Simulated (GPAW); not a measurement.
TiW:

```xyz
2
Lattice="1.5937 -2.2546 0.0000 1.5937 2.2546 0.0000 0.0000 0.0000 4.4681" Properties=species:S:1:pos:R:3 pbc="T T T"
W     1.5937    0.0000    2.2341
Ti    0.0000    0.0000    0.0000
```

The cell comes from a database or a generator and needn't be the stable form of this composition.

| Property | Result |
| --- | --- |
| Program | GPAW 26.7.0 |
| Task | relaxation of cell and atoms |
| Functional | PBEsol |
| Dispersion | D3(BJ)+ATM |
| Potentials or basis | PAW data sets generated in the run's folder for this functional |
| Cutoff | 600 eV |
| Basis | pw |
| k mesh | 7 × 7 × 5 |
| Occupations | fermi-dirac, width 0.05 eV |
| Spin | no spin polarisation |

At the start: pressure -10.9 GPa; volume 16.06 Å³/atom.

Task: Where does the relaxation end?

Result: Over 8 steps the energy falls by 28.7 meV/atom and the volume is 15.18 Å³/atom (-5.5 %); space group Cmmm (No. 65, to 0.05 Å).

Step by step:
```csv
step,energy change (eV),largest force (eV/Å),pressure (GPa),volume (Å³)
1,0.0000,0.0000,-10.89,32.11
2,-0.0384,0.0000,-6.47,31.37
3,-0.0557,0.0000,0.33,30.36
4,-0.0559,0.0000,0.03,30.40
5,-0.0565,0.0000,-0.42,30.45
6,-0.0569,0.0000,-0.42,30.44
7,-0.0572,0.0000,-0.14,30.39
8,-0.0574,0.0000,0.02,30.36
```

Final structure:
```
W Ti
1.0
     1.54211   -2.23904    0.00000
     1.54211    2.23904    0.00000
     0.00000    0.00000    4.39612
W Ti
1 1
Direct
  0.50000 0.50000 0.50000
  0.00000 0.00000 0.00000
```

Caveat: the real-space grid changes only in steps as the cell moves; pairwise dispersion overbinds metals, which lowers pressure and volume.

The GPAW run behind this (2 atoms in its input) took 2.2 min on one thread of Arm Neoverse V2. The host was shared, so the time is rough.
